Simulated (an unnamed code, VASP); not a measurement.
# TiNi: VASP beside the unnamed code

INCAR

```
PREC = Accurate ; ENCUT = 520
EDIFF = 1E-7 ; ISMEAR = -1
SIGMA = 0.05 ; LREAL = False
LASPH = True ; NELM = 100
ALGO = Normal ; ISIF = 2
LWAVE = False ; LCHARG = False
GGA = CA ; NBANDS = 18
```

File KPOINTS:

```
Automatic mesh
0
Gamma
  14 14 14
```

File POSCAR:

```
TiNi
1.0
    2.9880661300      0.0000000000      0.0000000000
    0.0000000000      2.9880661300      0.0000000000
    0.0000000000      0.0000000000      2.9880661300
Ti Ni
1 1
Direct
    0.5000000000      0.5000000000      0.5000000000
    0.0000000000      0.0000000000      0.0000000000
```

Input for the unnamed code:

```yaml
crystal:
  lattice:
    - [2.98806613, 0.0, 0.0]
    - [0.0, 2.98806613, 0.0]
    - [0.0, 0.0, 2.98806613]
  atoms:
    - { symbol: Ti, position: [0.5, 0.5, 0.5] }
    - { symbol: Ni, position: [0.0, 0.0, 0.0] }
kpoints:
  mp_grid: { grid: [14, 14, 14] }
  band_path:
    path:
      - [0.0, 0.0, 0.0]
      - [0.0, 0.5, 0.0]
      - [0.5, 0.5, 0.0]
      - [0.0, 0.0, 0.0]
      - [0.5, 0.5, 0.5]
      - [0.0, 0.5, 0.0]
      - [0.5, 0.5, 0.5]
      - [0.5, 0.5, 0.0]
    npoints: 5
scf:
  occupations: { method: fermi_dirac, width: 0.05 }
hamiltonian:
  xc: lda
  pseudopotentials: { kind: all_electron, lapw: { basis_error: 0.001 } }
output:
  forces: true
  stress: true
  eigenvalues: true
```

Alike in both runs: task single point; functional LDA; k mesh 14 × 14 × 14; occupations fermi-dirac, width 0.05 eV; no spin polarisation.

```csv
,VASP,unnamed code
version,VASP 6.6.1,unnamed code
potentials or method,"VASP PAW LDA potentials, release 64 (Ti_sv, Ni)","all-electron LAPW, scalar-relativistic"
plane-wave cutoff (eV),520,see its input
```

The unnamed code gave:

```
pressure (GPa) : -8.7
```

Task: What did VASP give for the same quantities?

Result: Pressure (GPa): -8.5.

The unnamed code ran all-electron here, so the differences hold the error of VASP's frozen core and of both bases.

Spin polarisation is off, so any magnetic state and its effect on volume and gap are missing.

Run times:

|  | VASP | unnamed code |
| --- | --- | --- |
| wall time | not given | 29 s |
| run on | 1 core | 1 thread |
| processor | Intel Xeon Platinum 8375C (Ice Lake) | not recorded |
| launch command | `mpirun -np 1 vasp_std > vasp.out` | `dft run input.yaml --threads 1 --pin off --max-ram 2048MiB --backend cpu --events-out ev --progress --plain --runs-dir out` |

Each time is that of a single run on a shared host, so it is rough. A time includes anything else that the run computed. The unnamed code was a development build.
